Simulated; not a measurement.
The system is CaZn2Sb2.

```
Sb Zn Ca
1.0
     4.44100    0.00000    0.00000
    -2.22050    3.84602    0.00000
     0.00000    0.00000    7.46400
Sb Zn Ca
2 2 1
Direct
  0.66667 0.33333 0.74290
  0.33333 0.66667 0.25710
  0.66667 0.33333 0.36930
  0.33333 0.66667 0.63070
  0.00000 0.00000 0.00000
```

| Quantity | Value |
| --- | --- |
| Program | unnamed code |
| Task | relaxation of cell and atoms |
| Functional | PBE |
| Potentials or basis | built-in PAW |
| Cutoff | 420 eV (not typed: the program's choice for these potentials) |
| k mesh | 5 × 5 × 3 |
| Occupations | fermi-dirac, width 0.05 eV |
| Spin | no spin polarisation |

At the start: volume 25.50 Å³/atom.

Q: Where does the relaxation end?

A: It ends after 5 steps and the volume is 26.15 Å³/atom (+2.6 %); space group P-3m1 (No. 164, to 0.05 Å).

The path:
| step | energy change (eV) | largest force (eV/Å) | volume (Å³) |
| --- | --- | --- | --- |
| 1 | 0.0000 | 0.0555 | 127.49 |
| 2 | -0.0185 | 0.0847 | 132.10 |
| 3 | -0.0217 | 0.0051 | 131.00 |
| 4 | -0.0219 | 0.0025 | 130.75 |
| 5 | -0.0228 | 0.0026 | 130.75 |

Final structure:
```
Sb Zn Ca
1.0
     4.51528    0.00000    0.00000
    -2.25764    3.91035    0.00000
     0.00000    0.00000    7.40531
Sb Zn Ca
2 2 1
Direct
  0.66667 0.33333 0.74304
  0.33333 0.66667 0.25696
  0.66667 0.33333 0.36558
  0.33333 0.66667 0.63442
  0.00000 0.00000 0.00000
```

Caveat: the plane-wave basis is chosen anew once the cell has moved, so the energies of steps on either side of that aren't comparable.

Time and hardware: the PBE cell relaxation behind this (5 atoms in its input) needed 4.8 s on 2 threads of AMD EPYC 9R45 (Zen 5), with a peak memory of 0.47 GiB. Launch command: `dft run input.yaml --threads 2 --pin off --max-ram 5632MiB --backend cpu --events-out ev --progress --plain --runs-dir out`. The host was shared with other jobs. The program was a development build.
